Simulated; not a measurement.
A first try at a calculation of the elastic constants of AgBr, space group F-43m, using the program's Python interface.

Script `run_elastic.py`:
```python
"""Stiffness tensor and moduli of AgBr."""

from dataclasses import replace

import dft as az
import numpy as np


def main() -> None:
    agbr = (
        az.Lattice.fcc(6.239793)
        .space_group(216)
        .atom("Ag", (0.0, 0.0, 0.0))
        .atom("Br", (0.25, 0.25, 0.25))
        .primitive()
    )

    job = (
        agbr.calculation()
        .functional("pbesol", dispersion="d3bj")
        .scf(tolerance=1e-09)
        .occupations(az.OccupationsMethod.FIXED)
        .basis(470)
        .kpoints(6, 6, 6)
    )
    # relax, then strain
    rest = job.relax(cell=True, max_steps=30).run(threads=1).lattice
    relaxed = az.Crystal(lattice=az.Lattice.of(rest.cell_ang))
    for site in rest.sites:
        relaxed = relaxed.atom(site.symbol, site.position_frac)
    job = replace(job, crystal=relaxed)
    print("relaxed volume {:.3f} A^3".format(abs(np.linalg.det(rest.cell_ang))))
    res = job.elastic("relaxed_ion", amplitude=1e-06).run(threads=1)
    elastic = res.elastic

    C = np.asarray(elastic.c_gpa)
    for i in range(6):
        for j in range(i, 6):
            if abs(C[i, j]) > 0.05:
                print(f"C{i + 1}{j + 1} = {C[i, j]:.1f} GPa")
    print("smallest eigenvalue of C:", round(elastic.stability.min_eigenvalue_gpa, 1), "GPa; tensor positive definite:", elastic.stability.min_eigenvalue_gpa > 0)
    # averaged moduli need a positive definite tensor
    if elastic.stability.min_eigenvalue_gpa > 0:
        m = elastic.moduli
        anisotropy = 5 * m.g_voigt_gpa / m.g_reuss_gpa + m.k_voigt_gpa / m.k_reuss_gpa - 6
        print(f"Voigt K {m.k_voigt_gpa:.1f} G {m.g_voigt_gpa:.1f}; Reuss K {m.k_reuss_gpa:.1f} G {m.g_reuss_gpa:.1f}; universal anisotropy index {anisotropy:.3f}")


if __name__ == "__main__":
    main()
```

`python run_elastic.py` gives:
```text
DeckWarning: relax.cell: scf.convergence.dr2_threshold = 1e-9 eV is looser than the 2e-10 eV advised for a relaxation that steers and ends on the stress (1e-10 eV for each atom of the cell: 2). What an SCF threshold leaves in a stress goes as its square root, and in the free energy as the threshold itself, and one threshold admits the most on a small cell: of the crystals measured, under no hybrid functional and no lock of the moments, on runs that ended without the residual-converged pass, on [...]
relaxed volume 55.650 A^3
DeckWarning: elastic: scf.convergence.dr2_threshold = 1e-9 eV (typed) is looser than the 2.5e-17 eV advised at elastic.amplitude = 1e-6. Elastic constants divide stress differences by the amplitude, so a small SCF error in a stress becomes a large one in a constant, unseen in the output: at amplitude 2e-3 the clamped-ion constants of small cells erred by tens of per cent at 1e-7 eV and about one at 1e-10. Set scf.convergence.dr2_threshold to 2.5e-17 eV or tighter; if the SCF cannot reach that, [...]
DeckWarning: elastic: elastic.amplitude = 1e-6 is under 1e-3, the smallest value that the input manual advises. Under elastic.basis: reselect (the default) a strained cell's stress can jump where the strain carries plane waves across the cutoff. Elastic constants are stress differences divided by the amplitude, so the smaller the amplitude, the larger the error that such a jump leaves in a constant, and tightening scf.convergence.dr2_threshold does not remove it. Raise elastic.amplitude, [...]
C11 = 43.4 GPa
C12 = 41.8 GPa
C13 = 41.8 GPa
C22 = 43.4 GPa
C23 = 41.8 GPa
C33 = 43.4 GPa
C44 = 32.8 GPa
C55 = 32.8 GPa
C66 = 32.8 GPa
smallest eigenvalue of C: 1.6 GPa; tensor positive definite: True
Voigt K 42.3 G 20.0; Reuss K 42.3 G 1.9; universal anisotropy index 47.178
```
(Warnings from the package without file and line, shortened.)

No error stopped it. What is wrong with the input all the same?

The fault: amplitude far too small. The correction:

```diff
--- before
+++ after
@@ -32,3 +32,3 @@
     print("relaxed volume {:.3f} A^3".format(abs(np.linalg.det(rest.cell_ang))))
-    res = job.elastic("relaxed_ion", amplitude=1e-06).run(threads=1)
+    res = job.elastic("relaxed_ion").run(threads=1)
     elastic = res.elastic
```

After the fix:

```console
$ python run_elastic.py
DeckWarning: relax.cell: scf.convergence.dr2_threshold = 1e-9 eV is looser than the 2e-10 eV advised for a relaxation that steers and ends on the stress (1e-10 eV for each atom of the cell: 2). What an SCF threshold leaves in a stress goes as its square root, and in the free energy as the threshold itself, and one [...]
relaxed volume 55.650 A^3
DeckWarning: elastic: scf.convergence.dr2_threshold = 1e-9 eV (typed) is looser than the 1e-10 eV advised at elastic.amplitude = 2e-3. Elastic constants divide stress differences by the amplitude, so a small SCF error in a stress becomes a large one in a constant, unseen in the output: at amplitude 2e-3 the [...]
C11 = 42.4 GPa
C12 = 41.0 GPa
C13 = 41.0 GPa
C22 = 42.4 GPa
C23 = 41.0 GPa
C33 = 42.4 GPa
C44 = 3.8 GPa
C55 = 3.8 GPa
C66 = 3.8 GPa
smallest eigenvalue of C: 1.5 GPa; tensor positive definite: True
Voigt K 41.5 G 2.6; Reuss K 41.5 G 1.4; universal anisotropy index 3.994
```
(Warnings from the package without file and line, shortened.)

Reading the output:
- Under fixed occupations the level called the Fermi level is the highest filled one on the SCF mesh; off the mesh a filled band can lie a little above it.
- A positive definite tensor excludes instabilities under uniform strain alone; phonons elsewhere in the zone can still be imaginary.
- The structure comes from a database of computed cells and needn't be a stable or known phase.
- The constants belong to the cell that was strained; where it wasn't relaxed first it may be under stress.
- Finished in 47 s on 1 thread of Arm Neoverse V2 (shared host), peak memory 0.46 GiB.

(A comment or docstring line of the script was reworded after the run, the code is as it ran.)
